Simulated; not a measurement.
**Run on GaFe3 (Pm-3m) — volume scaled by 0.66**

These are results of DFT, PBE, all-electron PAW with datasets made for the crystal, scalar-relativistic, not measurements.

Command: `dft run input.yaml --threads 2 --pin off --max-ram 6144MiB --backend cpu --events-out ev --progress --plain --runs-dir out`

```yaml
crystal:
  lattice:
    - [3.2223081045, 0.0, 0.0]
    - [0.0, 3.2223081045, 0.0]
    - [0.0, 0.0, 3.2223081045]
  atoms:
    - { symbol: Ga, position: [0.0, 0.0, 0.0] }
    - { symbol: Fe, position: [0.0, 0.5, 0.5], spin: 3.0 }
    - { symbol: Fe, position: [0.5, 0.0, 0.5], spin: 3.0 }
    - { symbol: Fe, position: [0.5, 0.5, 0.0], spin: 3.0 }
magnetization:
  spin_polarized: true
kpoints:
  mp_grid: { grid: [9, 9, 9] }
scf:
  occupations: { method: fermi_dirac, width: 0.03 }
hamiltonian:
  xc: pbe
  pseudopotentials: { kind: all_electron, datasets: crystal }
output:
  forces: true
  stress: true
  eigenvalues: false
```

The program prints:

```
settings of this run that can trade accuracy for cost: output.eigenvalues: false. Do not mix this run's numbers with those of runs without the same settings; the input reference describes each key
hamiltonian.pseudopotentials.datasets: crystal makes datasets for this crystal and solves the spheres of its atoms anew in each pass: cutoff 400.0 eV, the density's 1600.0 eV; for an error of 0.50 meV an atom under PBE, 2.0 meV for the cell; an energy difference from a run of another recipe may be off by several times the error for the cell, under r2SCAN by more, where some 0.1 meV an atom stays a …
Engine: dft
Pseudopotentials: kind: all_electron
Pseudopotential: Ga, paw, valence charge 13, recommended cutoff 400 eV (normal), crystal/all_electron/pbe/scalar/gaussian/Ga, Koelling and Harmon's equation, gaussian nucleus
Pseudopotential: Fe, paw, valence charge 16, recommended cutoff 400 eV (normal), crystal/all_electron/pbe/scalar/gaussian/Fe, Koelling and Harmon's equation, gaussian nucleus
Functional definition: PBE
  parameter kappa = 0.804
  parameter beta = 0.06672455060314922
  exchange = pbe_x(kappa = kappa, mu = beta*pi^2/3)
  correlation = pbe_c(beta = beta)
a search for the magnetic state begins, with frozen cores and fixed partial waves. It gives no result and prints no iterations
the search for the magnetic state of this step took 11 SCF iterations with frozen cores. It stayed in its first state, in which the spheres begin
Crystal: 4 atoms, lattice volume = 33.458 Å³
Basis set: ecut = 400 eV, 619 PW (Γ), exchange–correlation on 48×48×48 points (8 copies of the dense FFT grid, shifted against one another)
Bands: 42, of which v1, the nominal top of the filled ones, is band 31 counted from 1 (30 counted from 0)
Symmetry: 48 space group operations
Space group: Pm-3m (ITA 221), of the structure as read, at distance tolerance 3.2e-5 Å
Magnetic group: BNS 221.92 (UNI 1594), of the structure as read, at distance tolerance 3.2e-5 Å
k-points: 35 of 729
Non-local potential: Ga, projectors of the file, l = 0: 1, l = 1: 1, l = 2: 2
Non-local potential: Fe, projectors of the file, l = 0: 2, l = 1: 2, l = 2: 2
PAW form: soft (Blöchl's): semilocal exchange-correlation on the pseudo side does not see the compensation charge
PAW one-centre angular grid: Ga, 590 points (default); XC on its mesh's 1855 points in the sphere
PAW one-centre angular grid: Fe, 590 points (default); XC on its mesh's 1873 points in the sphere
Initial density: read from a saved state, or passed on in memory by an earlier SCF of this step, an earlier step, the calling program or the single point that the run made first
Starting moments: Σ|m| = 9 μB on 3 of 4 sites; this step starts from the density that it was given
Initial wavefunctions: pseudopotential atomic-orbital guess
Functional: x = pbe(κ = 0.804, μ = 0.2195149727645171), c = pbe(β = 0.06672455060314922)
iter 1 solved again at ethr=2.60e-5 eV; its pass at ethr=1.00e-1 eV (dr2=1.59e-2 eV) is discarded
SCF iter   1: F=—  HF=-156797.929178 eV  |F-HF|=—  |Δ(HF+E_count)|=         —  Δρ=9.47e-3 (↑9.47e-3 ↓6.52e-3)  dr2=2.08e-2  dr2_m=1.32e-3  M=4.060 μB ∫|m|=4.184 μB  β_m=0.30  ethr=2.60e-5  ⟨swp⟩=4.1  Hψ=17542  notcnv=0
preconditioner: auto → Kerker (q_TF=auto, 3.016 Å⁻¹)  [metal: Δε(μ)=0.014 eV  Ē_g=14.293 eV  σ=0.030 eV  W_gap=0.12  n_scr=18 (ndim 8)  ℏωp=39.0 eV  f_vac=0.000  D(μ)=4.01/eV (n_scr^D=56)]
spin=Collinear: Kerker preconditioning applied to the charge; magnetization (m = ρ↑ − ρ↓) channel mixes plain (no charge-response kernel on spin).
SCF iter   2: F=—  HF=-156797.907758 eV  |F-HF|=—  |Δ(HF+E_count)|=   2.14e-2  Δρ=9.99e-3 (↑9.99e-3 ↓7.70e-3)  dr2=4.33e-2  dr2_m=7.59e-4  M=4.074 μB ∫|m|=4.194 μB  β_m=0.55  ethr=2.60e-5  ⟨swp⟩=3.1  Hψ=6742  notcnv=0  defer=3
SCF iter   3: F=—  HF=-156797.896070 eV  |F-HF|=—  |Δ(HF+E_count)|=   1.17e-2  Δρ=2.37e-3 (↑2.37e-3 ↓1.99e-3)  dr2=1.66e-3  dr2_m=6.17e-5  M=4.073 μB ∫|m|=4.196 μB  β_m=0.62  ethr=2.60e-5  ⟨swp⟩=3.1  Hψ=6243  notcnv=0  defer=2
SCF iter   4: F=—  HF=-156797.893503 eV  |F-HF|=—  |Δ(HF+E_count)|=   2.57e-3  Δρ=7.40e-4 (↑7.40e-4 ↓5.97e-4)  dr2=3.23e-4  dr2_m=9.92e-6  M=4.074 μB ∫|m|=4.197 μB  β_m=0.62  ethr=2.73e-6  ⟨swp⟩=3.0  Hψ=5270  notcnv=0  defer=3
SCF iter   5: F=—  HF=-156797.894805 eV  |F-HF|=—  |Δ(HF+E_count)|=   1.30e-3  Δρ=7.41e-4 (↑7.27e-4 ↓7.41e-4)  dr2=4.94e-4  dr2_m=3.07e-6  M=4.071 μB ∫|m|=4.195 μB  β_m=0.81  ethr=5.30e-7  ⟨swp⟩=2.5  Hψ=6184  notcnv=0  defer=1
SCF iter   6: F=—  HF=-156797.895089 eV  |F-HF|=—  |Δ(HF+E_count)|=   2.84e-4  Δρ=3.71e-4 (↑3.05e-4 ↓3.71e-4)  dr2=1.31e-4  dr2_m=7.88e-7  M=4.069 μB ∫|m|=4.193 μB  β_m=0.87  ethr=5.30e-7  ⟨swp⟩=2.1  Hψ=5126  notcnv=0  defer=1
iter 7 solved again at ethr=2.38e-9 eV; its pass at ethr=2.15e-7 eV (dr2=1.45e-6 eV) is discarded
SCF iter   7: F=—  HF=-156797.895055 eV  |F-HF|=—  |Δ(HF+E_count)|=   3.38e-5  Δρ=4.68e-5 (↑3.97e-5 ↓4.68e-5)  dr2=1.45e-6  dr2_m=2.38e-8  M=4.069 μB ∫|m|=4.193 μB  β_m=0.75  ethr=2.38e-9  ⟨swp⟩=3.0  Hψ=10804  notcnv=0  defer=1
SCF iter   8: F=—  HF=-156797.895055 eV  |F-HF|=—  |Δ(HF+E_count)|=   1.34e-8  Δρ=2.43e-5 (↑2.43e-5 ↓2.29e-5)  dr2=3.73e-7  dr2_m=1.39e-8  M=4.069 μB ∫|m|=4.193 μB  β_m=0.87  ethr=2.37e-9  ⟨swp⟩=3.0  Hψ=7009  notcnv=0
SCF iter   9: F=-156797.895055 eV  HF=-156797.895055 eV  |F-HF|=4.92e-9  |Δ(HF+E_count)|=   1.43e-7  Δρ=3.65e-6 (↑3.37e-6 ↓3.65e-6)  dr2=1.84e-8  dr2_m=3.71e-10  M=4.069 μB ∫|m|=4.193 μB  ethr=6.12e-10  ⟨swp⟩=3.0  Hψ=5371  notcnv=0  defer=1
SCF 1 converged in 9 iterations: F = -156797.895063 eV  dr2 = 1.84e-8
  Residual-converged pass: ⟨swp⟩=3.0  Hψ=5333  notcnv=0  max |occ|·‖R‖ = 6.6e-6 eV (tolerance 6.7e-6 eV)  dr2=1.78e-8  dr2_m=3.90e-10  dr2_onsite=1.13e-8  max |Δocc| = 7.8e-11
  greatest PAW one-centre occupation: 1.002 electrons in one spin orbital (limit 2), on the Fe atom at site 3 (counted from 0), in its partial waves of l = 1
SCF converged after 9 iterations
Magnetization: 4.0693 μB (32.5346 up, 28.4654 down)
Absolute magnetization: 4.1932 μB (∫|ρ↑−ρ↓|)
Spin contamination: -0.0673 ħ² per cell (⟨S²⟩ above its minimum at these occupations)
Per-site moments (μB) at R_I (Å): [(-0.017579767319118377, 0.9398878136027821), (1.3303745708130832, 0.9398878136027821), (1.3303745708130845, 0.9398878136027821), (1.330374570813084, 0.9398878136027821)]
Free energy (F): -156797.895063 eV
Harris-Foulkes:  -156797.895063 eV  (|F-HF|=4.92e-9)
Internal energy: -156797.883574 eV  (E = F + TS)
E sigma→0 (E₀):  -156797.889318 eV
Entropy (-TS):   -0.011489 eV (-2.872 meV/atom)
Past the cutoff: the bands carry plane waves up to 1.75 times it, of which those up to 1.5 times it add -0.000425 eV an atom, each by itself; the spheres take 0.000207 eV an atom off the energy for waves past 1.75 times it
By the cutoff:   a pressure is off by up to 0.009 GPa (1.2 times the spheres' own share and the shells' term, over an atom's volume, and 0.004 GPa: a bound that held against runs at twice the plane waves)
Past the cutoffs: a stress includes 0.0015 GPa for waves and charges beyond them, in addition to the slope of what the spheres take
In the spheres:  the bands' charges fall short by 6.6e-7 e at most (sound up to 1e-3)
Fermi energy:    27.635715 eV
--- Per-component energies (eV) ---
  E_band       = -53.173189
  E_kinetic    = 786.205222
  E_local      = -4165.402745  (includes V_loc(G=0)·N_el)
  E_nonlocal   = -636.051026
  E_hartree    = 2338.025939
  E_xc         = -252.401949
  E_vxc        = -322.871261  (∫ρ·V_xc dr)
  E_paw        = -160393.454029  (= ΣΔE_a)
  E_vpaw       = -15480.038261  (= ΣTr[D̂ρ^β])
  E_ewald      = -9563.738657
  E_smearing   = -0.011489  (= −TS)
  E_closure    = 15088.933671  (closes the sum)
  Σ components = -156797.895063   (vs F -156797.895063, Δ=0.00e0)
  The terms above E_closure are by the made datasets' own strengths, without shells solved beside the bands.
--- Forces (eV/Å), atoms counted from 1 ---
  atom   1  Ga    -0.00000000     0.00000000    -0.00000000
  atom   2  Fe     0.00000000     0.00000000    -0.00000000
  atom   3  Fe    -0.00000000    -0.00000000    -0.00000000
  atom   4  Fe     0.00000000     0.00000000    -0.00000000
  max |Σ_I F_I| component: 2.45e-29 eV/Å
--- Stress (GPa, compression-positive) ---
      140.921249      -0.000000       0.000000
        0.000000     140.921249       0.000000
        0.000000       0.000000     140.921249
  P = ⅓ Tr σ = 140.9212 GPa (1409.212 kbar)
settings of this run that can trade accuracy for cost: output.eigenvalues: false. Do not mix this run's numbers with those of runs without the same settings; the input reference describes each key
```

Site moments (μB): Ga1 -0.02, Fe2 1.33, Fe3 1.33, Fe4 1.33. Cell moment 4.07 μB.

The magnetic group in the log treats spin as a scalar label, without spin–orbit coupling.

None of this fixes the real material's magnetic order: only patterns that fit the cell were computed, at zero temperature, with a functional that can overstate moments.

It took 21 s on 2 threads of Arm Neoverse V1, with other jobs on the host, peak memory 1.1 GiB.
